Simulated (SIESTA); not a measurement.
# BP (F-43m) in SIESTA: notebook, part 2 of 2

SIESTA 5.4.2. The steps go on from the part before.

## 4. Single point, PBE, 11.45 Å³/atom

BP.fdf

```
SystemName                      BP
SystemLabel                     BP
NumberOfSpecies                 2
NumberOfAtoms                   2
%block ChemicalSpeciesLabel
  1  15 P
  2   5 B
%endblock ChemicalSpeciesLabel

LatticeConstant                 1.0 Ang
%block LatticeVectors
     0.0000000000     2.2537713532     2.2537713532
     2.2537713532     0.0000000000     2.2537713532
     2.2537713532     2.2537713532     0.0000000000
%endblock LatticeVectors
AtomicCoordinatesFormat         Fractional
%block AtomicCoordinatesAndAtomicSpecies
     0.7500000000     0.7500000000     0.7500000000  1  P
     0.0000000000     0.0000000000     0.0000000000  2  B
%endblock AtomicCoordinatesAndAtomicSpecies

%block kgrid.MonkhorstPack
   10   0   0  0.0
    0  10   0  0.0
    0   0  10  0.0
%endblock kgrid.MonkhorstPack
XC.Functional                   GGA
XC.Authors                      PBE
PAO.BasisSize                   DZ
PAO.EnergyShift                 0.01 Ry
Mesh.Cutoff                     500 Ry
OccupationFunction              FD
ElectronicTemperature           0.05 eV
MaxSCFIterations                120
SCF.MustConverge                false
SCF.Mixer.Method                Pulay
SCF.Mixer.Weight                0.25
SCF.Mixer.History               8
SCF.DM.Tolerance                5.0e-05
SCF.H.Tolerance                 1.0e-03 eV
WriteForces                     true
Charge.Mulliken                 end
```

Started as:

```
> siesta BP.fdf > BP.out 2>&1
```

It converged, with:

* Free energy: -268.0835 eV
* Pressure: 12.8 GPa
* Band gap on the k mesh: 2.49 eV, indirect (least direct gap 4.00 eV)

Caveat: the basis has no polarisation orbitals; the basis of atomic orbitals isn't converged, which shifts pressures, moduli and gaps.

## 5. Single point, PBE, 11.68 Å³/atom

BP.fdf: that of step 4 with these lines changed.

```diff
@@ -11,5 +11,5 @@
 %block LatticeVectors
-     0.0000000000     2.2537713532     2.2537713532
-     2.2537713532     0.0000000000     2.2537713532
-     2.2537713532     2.2537713532     0.0000000000
+     0.0000000000     2.2690000000     2.2690000000
+     2.2690000000     0.0000000000     2.2690000000
+     2.2690000000     2.2690000000     0.0000000000
 %endblock LatticeVectors
```

Started as:

```
> siesta BP.fdf > BP.out 2>&1
```

It converged, with:

- Free energy: -268.1151 eV
- Pressure: 9.0 GPa
- Band gap on the k mesh: 2.49 eV, indirect (least direct gap 4.03 eV)

Caveat: the basis has no polarisation orbitals; the basis of atomic orbitals isn't converged, which shifts pressures, moduli and gaps.

## 6. Single point, PBE, 11.92 Å³/atom

BP.fdf: that of step 5 with these lines changed.

```diff
@@ -11,5 +11,5 @@
 %block LatticeVectors
-     0.0000000000     2.2690000000     2.2690000000
-     2.2690000000     0.0000000000     2.2690000000
-     2.2690000000     2.2690000000     0.0000000000
+     0.0000000000     2.2840269280     2.2840269280
+     2.2840269280     0.0000000000     2.2840269280
+     2.2840269280     2.2840269280     0.0000000000
 %endblock LatticeVectors
```

Potentials or basis: PseudoDojo 0.4 standard (PBE files), DZ (energy shift 0.01 Ry).

Started as:

```
> siesta BP.fdf > BP.out 2>&1
```

The run converged. Its results:

```
Free energy            : -268.1362 eV
Pressure               : 5.5 GPa
Band gap on the k mesh : 2.49 eV, indirect (least direct gap 4.05 eV)
```

Caveat: the basis has no polarisation orbitals; the basis of atomic orbitals isn't converged, which shifts pressures, moduli and gaps.

## 7. Single point, PBE, 12.15 Å³/atom

BP.fdf: that of step 6 with these lines changed.

```diff
@@ -11,5 +11,5 @@
 %block LatticeVectors
-     0.0000000000     2.2840269280     2.2840269280
-     2.2840269280     0.0000000000     2.2840269280
-     2.2840269280     2.2840269280     0.0000000000
+     0.0000000000     2.2988586873     2.2988586873
+     2.2988586873     0.0000000000     2.2988586873
+     2.2988586873     2.2988586873     0.0000000000
 %endblock LatticeVectors
```

Started as:

```
> siesta < BP.fdf > BP.out 2>&1
```

Results (log left out):

```yaml
Free_energy: -268.1475 eV
Pressure: 2.4 GPa
Band_gap_on_the_k_mesh: 2.49 eV, indirect (least direct gap 4.04 eV)
```

Caveat: the basis has no polarisation orbitals; the basis of atomic orbitals isn't converged, which shifts pressures, moduli and gaps.

## 8. Single point, PBE, 12.38 Å³/atom

BP.fdf: that of step 7 with these lines changed.

```diff
@@ -11,5 +11,5 @@
 %block LatticeVectors
-     0.0000000000     2.2988586873     2.2988586873
-     2.2988586873     0.0000000000     2.2988586873
-     2.2988586873     2.2988586873     0.0000000000
+     0.0000000000     2.3135014941     2.3135014941
+     2.3135014941     0.0000000000     2.3135014941
+     2.3135014941     2.3135014941     0.0000000000
 %endblock LatticeVectors
```

Started as:

```
> siesta BP.fdf > BP.out 2>&1
```

Results (log left out):

| Property | Result |
| --- | --- |
| Free energy | -268.1502 eV |
| Pressure | -0.5 GPa |
| Band gap on the k mesh | 2.49 eV, indirect (least direct gap 4.01 eV) |

Caveat: the basis has no polarisation orbitals; the basis of atomic orbitals isn't converged, which shifts pressures, moduli and gaps.

## 9. Equation of state, PBE

Potentials or basis: PseudoDojo 0.4 standard (PBE files), DZ (energy shift 0.01 Ry).

This step only gathers the single runs of the series.

What came out:

- Equilibrium volume: 12.34 Å³/atom (rough: see the caveat)
- Bulk modulus: 145 GPa (rough)

Energy against volume, from the lowest point:
```csv
volume (Å³/atom),energy (meV/atom)
10.981,83.21
11.214,54.98
11.448,33.32
11.682,17.52
11.915,7.01
12.149,1.33
12.383,0.00
```

Caveat: the basis has no polarisation orbitals; the minimum lies near or beyond the end of the volumes run; the basis of atomic orbitals isn't converged, which shifts pressures, moduli and gaps.

## 10. Band structure, AM05

BP.fdf: that of step 8 with these lines changed.

```diff
@@ -11,5 +11,5 @@
 %block LatticeVectors
-     0.0000000000     2.3135014941     2.3135014941
-     2.3135014941     0.0000000000     2.3135014941
-     2.3135014941     2.3135014941     0.0000000000
+     0.0000000000     2.2690000000     2.2690000000
+     2.2690000000     0.0000000000     2.2690000000
+     2.2690000000     2.2690000000     0.0000000000
 %endblock LatticeVectors
@@ -27,5 +27,5 @@
 XC.Functional                   GGA
-XC.Authors                      PBE
-PAO.BasisSize                   DZ
-PAO.EnergyShift                 0.01 Ry
+XC.Authors                      AM05
+PAO.BasisSize                   DZP
+PAO.EnergyShift                 0.003 Ry
 Mesh.Cutoff                     500 Ry
@@ -42 +42,16 @@
 Charge.Mulliken                 end
+BandLinesScale                  ReciprocalLatticeVectors
+%block BandLines
+    1    0.000000   0.000000   0.000000  \Gamma
+   12    0.500000   0.000000   0.500000  X
+    6    0.500000   0.250000   0.750000  W
+    4    0.375000   0.375000   0.750000  K
+   13    0.000000   0.000000   0.000000  \Gamma
+   11    0.500000   0.500000   0.500000  L
+    8    0.625000   0.250000   0.625000  U
+    4    0.500000   0.250000   0.750000  W
+    9    0.500000   0.500000   0.500000  L
+    8    0.375000   0.375000   0.750000  K
+    1    0.625000   0.250000   0.625000  U
+    4    0.500000   0.000000   0.500000  X
+%endblock BandLines
```

Potentials or basis: PseudoDojo 0.4 standard (PBEsol files), DZP (energy shift 0.003 Ry).

Started as:

```
> siesta BP.fdf > BP.out 2>&1
```

BP.out:

```text
Version         : 5.4.2

                           ***********************
                           *  WELCOME TO SIESTA  *
                           ***********************

 NOTE: Siesta V5 introduces some new defaults for basis-set generation
 NOTE: which might lead to slightly different numerical results.
 NOTE: Please see the manual for full details and compatibility measures.

reinit: Reading from file BP.fdf

reinit: -----------------------------------------------------------------------
reinit: System Name: BP
reinit: -----------------------------------------------------------------------
reinit: System Label: BP
reinit: -----------------------------------------------------------------------

initatom: Reading input for the pseudopotentials and atomic orbitals ----------
Species number:   1 Atomic number:   15 Label: P
Species number:   2 Atomic number:    5 Label: B

Ground state valence configuration (from tables):   3s02  3p03  3d00  4f00
Ground state valence configuration (from tables):   2s02  2p01  3d00  4f00

---- Processing specs for species: P
Reading pseudopotential information in PSML from:
  P.psml
PSML file version: 1.1
Using libxc ids:  116 133
GGA--PBEsol XC_GGA_X_PBE_SOL--XC_GGA_C_PBE_SOL ps
[... 589 lines left out ...]
siesta:    -0.000001   -0.007256   -0.000001
siesta:    -0.000001   -0.000001   -0.007256

siesta: Cell volume =         23.363262 Ang**3

siesta: Pressure (static):
siesta:                Solid            Molecule  Units
siesta:           0.00007903          0.00007907  Ry/Bohr**3
siesta:           0.00725603          0.00725949  eV/Ang**3
siesta:          11.62544931         11.63098923  kBar

Basis Enthalpy Calculation:
    Basis Pressure for species 1(P) :      0.2000000 GPa
    Basis Pressure for species 2(B) :      0.2000000 GPa

    Orbital volume contribution        =           1.767609 eV
    (Free)E + p_basis*V_orbitals       =        -266.664999 eV
    (Free)Eharris+ p_basis*V_orbitals  =        -266.664999 eV

mulliken: Atomic and Orbital Populations:

Species: P
Atom  Qatom  Qorb
               3s      3s      3py     3pz     3px     3py     3pz     3px
               3Pdxy   3Pdyz   3Pdz2   3Pdxz   3Pdx2-y2
   1  4.591   1.036   0.337   0.360   0.360   0.360   0.547   0.547   0.547
              0.117   0.117   0.073   0.117   0.073

Species: B
Atom  Qatom  Qorb
               2s      2s      2py     2pz     2px     2py     2pz     2px
               3Pdxy   3Pdyz   3Pdz2   3Pdxz   3Pdx2-y2
   2  3.409   0.531   0.388   0.492   0.492   0.492   0.240   0.240   0.240
              0.068   0.068   0.044   0.068   0.044

mulliken: Qtot =        8.000

Mulliken Atomic Populations:
Atom #   charge [q] valence [e]  Species
     1     0.409019    4.590981  P
     2    -0.409019    3.409019  B
 Total    -0.000000

Job completed
```

What came out:

| Property | Result |
| --- | --- |
| Free energy | -268.4326 eV |
| Pressure | 1.2 GPa |
| Band gap on the k mesh | 1.17 eV, indirect (least direct gap 3.34 eV) |
| Band gap along the path | 1.17 eV, indirect (least direct gap 3.34 eV) |

Levels at the corners of the path, in eV from the valence-band top:
| point | band 2 | band 3 | band 4 | band 5 | band 6 | band 7 |
| --- | --- | --- | --- | --- | --- | --- |
| Γ | 0.00 | 0.00 | 0.00 | 3.34 | 3.34 | 3.34 |
| X | -8.58 | -4.12 | -4.12 | 1.28 | 1.57 | 12.07 |
| W | -8.05 | -5.73 | -5.52 | 5.31 | 6.73 | 7.43 |
| K | -8.17 | -6.28 | -3.51 | 2.07 | 6.03 | 9.74 |
| Γ | 0.00 | 0.00 | 0.00 | 3.34 | 3.34 | 3.34 |
| L | -9.08 | -1.77 | -1.77 | 3.82 | 4.65 | 4.65 |
| U | -8.17 | -6.28 | -3.51 | 2.07 | 6.03 | 9.74 |
| W | -8.05 | -5.73 | -5.52 | 5.31 | 6.73 | 7.43 |
| L | -9.08 | -1.77 | -1.77 | 3.82 | 4.65 | 4.65 |
| K | -8.17 | -6.28 | -3.51 | 2.07 | 6.03 | 9.74 |
| U | -8.17 | -6.28 | -3.51 | 2.07 | 6.03 | 9.74 |
| X | -8.58 | -4.12 | -4.12 | 1.28 | 1.57 | 12.07 |

Caveat: the potentials were made for another functional, which shifts forces and pressure; the basis of atomic orbitals isn't converged, which shifts pressures, moduli and gaps.
